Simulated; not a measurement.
**GaAs: an elastic constant from a strain scan**

Level of theory: DFT PBE, scalar-relativistic, plane waves, PAW. Cutoff 420 eV, Γ-centred 12×12×6 k-points, Gaussian smearing of 0.03 eV. No spin polarisation. Energies are free energies at this smearing, counted from the undisturbed cell; pressure is positive in compression.

The starting cell (relaxed at this level; this wurtzite form isn't the usual structure):

```
Ga As
1.0
     4.04920    0.00000    0.00000
    -2.02460    3.50671    0.00000
     0.00000    0.00000    6.67298
Ga As
2 2
Direct
  0.33333 0.66667 0.99991
  0.66667 0.33333 0.49991
  0.33333 0.66667 0.37409
  0.66667 0.33333 0.87409
```

The cell is strained by ε times the Voigt pattern (0, 0, 1, 0, 0, 0) (xx, yy, zz, yz, xz, xy; engineering shear) with fractional coordinates fixed. The cell holds 4 atoms in V0 = 94.75 Å³. The stress column is τ = (1/V0) dE/dε, got from the stress tensor σ (compression positive) at each point as −det(1 + εP) σ : P(1 + εP)⁻¹, with P the pattern as a tensor.

| ε | ΔE (meV/atom) | τ (GPa) |
| --- | --- | --- |
| -0.1000 | 165.636 | -26.529 |
| -0.0750 | 85.064 | -17.411 |
| -0.0500 | 34.624 | -10.167 |
| -0.0250 | 7.995 | -4.474 |
| 0.0000 | 0.000 | -0.040 |
| 0.0250 | 6.423 | 3.359 |
| 0.0500 | 23.855 | 5.957 |
| 0.0750 | 49.661 | 7.910 |
| 0.0875 | 65.012 | 8.683 |
| 0.1000 | ? | ? |

Task: Which combination of elastic constants does this scan measure, and how large is it?

Result: For small ε, τ = τ0 + Kε with K = pᵀCp, which for this pattern is C33 in the Cartesian frame shown. The parabola through τ at ε = -0.0250, 0 and 0.0250 has slope K = 157 GPa at zero. The energies per cell, E = NΔE, of the same two points give K = 2[E(ε₊)/ε₊ − E(ε₋)/ε₋]/[(ε₊ − ε₋)V0] = 156 GPa, in agreement. These are clamped-ion values.

Task: Predict the withheld row at ε = 0.1000 from the harmonic law, and compare.

Result: ΔE = V0(τ0 ε + Kε²/2)/N = 115.210 meV/atom and τ = 15.63 GPa. The calculation gives 81.683 meV/atom and 9.34 GPa: the energy lies 29 % below the harmonic value, as bonds soften when stretched.

Forces appear on the atoms along this scan, and letting them relax would lower the energy and soften the response. The gap closes along the scan, which can put kinks into the curve.

Cost: 10 runs of about 3.1 core-minutes in all, on AMD EPYC 7R43 (Zen 3) (shared hosts).